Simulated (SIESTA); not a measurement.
Runs of SIESTA 5.4.2 on SiC (Moissanite 3C). Symmetry: F-43m, No. 216, cubic system. Conventional cell: a = 4.358 Å, b = 4.358 Å, c = 4.358 Å, α = 90.00°, β = 90.00°, γ = 90.00°. Si (site symmetry -43m) has 4 C at 1.89 Å as nearest neighbours. C (site symmetry -43m) has 4 Si at 1.89 Å as nearest neighbours. 

| task | level | potentials or basis | cell | k mesh | force tolerance | hamiltonian tolerance | density-matrix tolerance | optimiser | stress tolerance (GPa) | gap on the mesh (eV) | pressure (GPa) |
| --- | --- | --- | --- | --- | --- | --- | --- | --- | --- | --- | --- |
| band structure | PBE | SG15 1.2 (PBE files) or PseudoDojo by element, DZP (energy shift 0.003 Ry) | as given | 10 × 10 × 10 | - | - | - | - | - | 1.37 | 6.6 |
| band structure | PBE | PseudoDojo 0.4 standard (PBE files), DZP (energy shift 0.003 Ry) | as given | 10 × 10 × 10 | - | - | - | - | - | 1.35 | (a) |
| band structure | PBE | PseudoDojo 0.4 standard (PBE files), DZ (energy shift 0.003 Ry) | as given | 10 × 10 × 10 | - | - | - | - | - | 1.43 | (b) |
| band structure | vdW-DF-cx | PseudoDojo 0.4 standard (PBE files), DZP (energy shift 0.003 Ry) | as given | 10 × 10 × 10 | - | - | - | - | - | 1.31 | 5.0 |
| band structure | AM05 | PseudoDojo 0.4 standard (PBEsol files), DZP (energy shift 0.003 Ry) | as given | 10 × 10 × 10 | - | - | - | - | - | 1.22 | 2.3 |
| relaxation of cell and atoms | PBEsol | PseudoDojo 0.4 standard (PBEsol files), DZP (energy shift 0.003 Ry) | relaxed | 8 × 8 × 8 | 0.01 eV/Å | - | - | Broyden | 0.05 | 1.23 | 0.0 |
| band structure | PBE | PseudoDojo 0.4 standard (PBE files), TZDP (energy shift 0.003 Ry) | as given | 10 × 10 × 10 | - | - | - | - | - | 1.48 | 6.5 |

Alike in all rows: no spin polarisation; smearing fermi-dirac 0.05 eV; grid cutoff 500 Ry; energy shift 0.003 Ry.

Q: Estimate the missing entries.

A: (a) 6.2; (b) 24.5.

Caveats: the basis of atomic orbitals isn't converged, which shifts pressures, moduli and gaps; the potentials were made for another functional, which shifts forces and pressure (some runs); the basis has no polarisation orbitals (some runs); so large a pressure means that the cell lies far from this level's equilibrium, or that cutoff or potentials fall short (some runs).

A k mesh can miss the band edges.

Wall time of the runs with 2 atoms in the input: AM05 band structure, 30 s; PBE band structure (4 runs), 9 to 77 s each; vdW-DF-cx band structure, 43 s; PBEsol cell relaxation, 1.9 min. They ran on one thread of AMD EPYC 7R43 (Zen 3) or Intel Xeon 6975P-C (Granite Rapids). Launch command of the longest: `siesta < SiC.fdf > SiC.out 2>&1`. Each time covers all that its run computed. The hosts were shared with other jobs, which can slow a run.
